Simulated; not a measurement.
# Varying the input for HfRu

All trials start from this input:

```yaml
crystal:
  lattice:
    - [3.225, 0.0, 0.0]
    - [0.0, 3.225, 0.0]
    - [0.0, 0.0, 3.225]
  atoms:
    - { symbol: Hf, position: [0.0, 0.0, 0.0] }
    - { symbol: Ru, position: [0.5, 0.5, 0.5] }
basis:
  ecutwfc: 420
kpoints:
  mp_grid: { grid: [4, 4, 4] }
hamiltonian:
  xc: pbe
scf:
  occupations: { method: gaussian, width: 0.1 }
output:
  forces: true
  stress: true
  eigenvalues: true
```

Command:

```bash
dft run input.yaml --threads 1 --pin off --max-ram 1331MiB --backend cpu --events-out ev --progress --plain --runs-dir out
```

The run converges in 7 SCF iterations on 10 irreducible k-points: pressure 5.03 GPa, no gap.

The inputs are trials, many of them unsound on purpose. Their numbers show the effect of the settings and aren't properties of the material. Each trial's input is given as a difference from the reference's; energies are extrapolated to zero smearing where there is one, and pressure is positive in compression. Charged cells sit in a uniform background, and their pressures hang on that convention.

Trial 1:

```diff
+total_charge: 2
 basis:
-  ecutwfc: 420
+  ecutwfc: "49 Ry"
+  ecutrho_ratio: 6
 kpoints:
-  mp_grid: { grid: [4, 4, 4] }
+  mp_grid: { grid: [1, 4, 1] }
 hamiltonian:
-  xc: pbe
+  xc: lda
 output:
+  optics: { e_range: [0, 10], sigma: 0.2 }
```

The run converges in 15 SCF iterations on 3 irreducible k-points: pressure 52.76 GPa (with the neutralising background of the charged cell), no gap. It warns that optics were asked on partly filled bands; that the mesh lowers the symmetry.

Trial 2:

```diff
 kpoints:
-  mp_grid: { grid: [4, 4, 4] }
+  mp_grid: { grid: [4, 4, 4], shift: [0.25, 0.25, 0.25] }
 scf:
+  n_extra_bands: 8
```

The run converges in 6 SCF iterations on 20 irreducible k-points: energy 71.1 meV per atom below the reference, pressure 4.01 GPa, no gap. It warns that the mesh lowers the symmetry.

Trial 3:

```diff
 basis:
-  ecutwfc: 420
+  ecutwfc: 290
```

The run converges in 7 SCF iterations on 10 irreducible k-points: energy 228 meV per atom above the reference, pressure 5.79 GPa, no gap. It warns that the cutoff lies under the recommended one, 420 eV for these potentials.

Trial 4:

```diff
 crystal:
   atoms:
-    - { symbol: Hf, position: [0.0, 0.0, 0.0] }
-    - { symbol: Ru, position: [0.5, 0.5, 0.5] }
+    - { symbol: Hf, position: [0.0060171561, -0.0069773385, 0.0156660456] }
+    - { symbol: Ru, position: [0.4862637102, 0.4861587995, 0.5161862724] }
 basis:
-  ecutwfc: 420
+  ecutwfc: 60
+  xc_grid: 4
 kpoints:
-  mp_grid: { grid: [4, 4, 4] }
+  mp_grid: { grid: [2, 3, 4] }
 hamiltonian:
+  hubbard:
+    sites: [{ species: Ru, l: d, u: 3.2, j: 0.74 }]
+    projectors: atomic
 scf:
+  max_iter: 77
```

It warns that the cutoff lies under the recommended one, 420 eV for these potentials. The SCF settles after 12 iterations, but the program refuses the result:

```text
Error: refused after 12 iterations: one_centre_occupation = 2.54e0 (threshold 2.00e0); read on the Ru atom at site 1 (counted from 0), in its partial waves of l = 1. The loop had accepted its state. The figure is how many electrons the atom's PAW partial-wave expansion lays in one spin orbital inside its sphere …
```

Trial 5:

```diff
 hamiltonian:
-  xc: pbe
+  xc: blyp
+  hubbard: { sites: [{ species: Ru, l: d, u_eff: 40.0 }] }
 scf:
+  max_iter: 80
+  convergence: { dr2_threshold: "1e-8 eV" }
```

The run converges in 10 SCF iterations on 10 irreducible k-points: pressure 34.64 GPa, no gap. It warns that the count of filled bands differs between k-points; that the SCF threshold is loose for the stress. Under a U the state reached may not be the lowest.

Trial 6:

```diff
 kpoints:
-  mp_grid: { grid: [4, 4, 4] }
+  mp_grid: { kspacing: 1.3 }
 scf:
+  n_extra_bands: 8
 output:
-  stress: true
+  stress: false
```

The run converges in 9 SCF iterations on 4 irreducible k-points: energy 733 meV per atom above the reference, no gap.

Trial 7 (one atom moved):

```diff
 crystal:
   atoms:
-    - { symbol: Ru, position: [0.5, 0.5, 0.5] }
+    - { symbol: Ru, position: [0.5, 0.515503876, 0.5] }
+total_charge: 1
 kpoints:
-  mp_grid: { grid: [4, 4, 4] }
+  mp_grid: { kspacing: 0.72 }
 hamiltonian:
-  xc: pbe
+  xc: lda
+  hubbard: { sites: [{ species: Hf, l: d, u_eff: 1.6 }] }
+accuracy: medium
```

The run converges in 10 SCF iterations on 6 irreducible k-points: pressure 20.64 GPa (with the neutralising background of the charged cell), largest force 0.394 eV/Å, no gap. It warns that the count of filled bands differs between k-points.

Trial 8:

```diff
 crystal:
   lattice:
-    - [3.225, 0.0, 0.0]
-    - [0.0, 3.225, 0.0]
-    - [0.0, 0.0, 3.225]
+    - [3.2569327698, 0.0, 0.0]
+    - [0.0, 3.2569327698, 0.0]
+    - [0.0, 0.0, 3.2569327698]
   atoms:
-    - { symbol: Hf, position: [0.0, 0.0, 0.0] }
-    - { symbol: Ru, position: [0.5, 0.5, 0.5] }
+    - { symbol: Hf, position: [0.0, 0.0, 0.0], spin: 5.0 }
+    - { symbol: Ru, position: [0.5, 0.5, 0.5], spin: 5.0 }
+total_charge: -0.1
 basis:
+  precision: mixed
 kpoints:
-  mp_grid: { grid: [4, 4, 4] }
+  mp_grid: { grid: [2, 2, 2] }
 scf:
-  occupations: { method: gaussian, width: 0.1 }
+  occupations: { method: cold, width: 0.065 }
+  lower_state_search: "off"
+  n_extra_bands: 8
+  max_iter: 65
 output:
-  stress: true
+  stress: false
+  populations: true
+magnetization:
+  spin_polarized: true
```

The program refuses the input:

```text
Error: YAML parse error: error: line 12 column 14: unknown variant `mixed`, expected one of auto, f64
```

Next try, with these keys changed back:

```diff
 basis:
-  precision: mixed
```

The run converges in 13 SCF iterations on 4 irreducible k-points: no gap, cell moment 0.85 μB. It warns that the bands leave little room for a larger moment; that the starting moments were lost; that the state wasn't tested for a lower one.

Time and hardware: 9 of the runs behind this (inputs of 2 atoms; 1 unconverged or failed) lasted 3.9 to 43 s of wall time each (median 4.8 s), on one thread (processor not recorded). Among them: PBE single point (5 runs), 3.9 to 8.3 s each; LDA+U single point, 8.5 s; BLYP+U single point, 10 s; LDA single point, 43 s. The times give a sense of scale, and aren't a controlled comparison. The program was a development build.
